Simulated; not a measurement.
## Te₂Pt (C2/m) at 2 levels of theory

One geometry, relaxed with PBE; plane waves with PAW potentials, scalar-relativistic. No spin polarisation. Gaps are the least over mesh and band path; pressure is positive in compression.

```
CELL_PARAMETERS angstrom
3.48771 -2.01619 0.15800
3.48771 2.01619 0.15800
-0.27837 0.00000 6.64984
ATOMIC_POSITIONS crystal
Te 0.83270 0.83270 0.20832
Te 0.16730 0.16730 0.79168
Pt 0.50000 0.50000 0.00000
```

```
level  cutoff (eV)   k mesh  gap (eV)  pressure (GPa)
  PBE          420  10×10×6      0.05             0.0
```

Q: What comes out on the same cell with r2SCAN?

A:
| level | cutoff (eV) | k mesh | gap (eV) | pressure (GPa) |
| --- | --- | --- | --- | --- |
| r2SCAN | 500 | 10×10×6 | 0.18 | -1.6 |

Spin-orbit coupling matters for the bands of heavy elements and is left out. The cell holds layers, chains or molecules and no dispersion correction was added, so their binding is poorly described.

Another cell of Te2Pt relaxed alike, in P-3m1, lies 22 meV/atom lower, so this cell isn't the stable form at this level.

It was reached by relaxing an invented guess, and it needn't be the stable form of this composition.

Wall times with 3 atoms in the input, where recorded: PBE single point, 49 s; PBE cell relaxation (2 runs), 49 to 96 s each; r2SCAN single point, 80 s. They ran on one thread of Intel Xeon 6975P-C (Granite Rapids). This isn't a like-for-like benchmark. The hosts were shared, and the program was a development build.
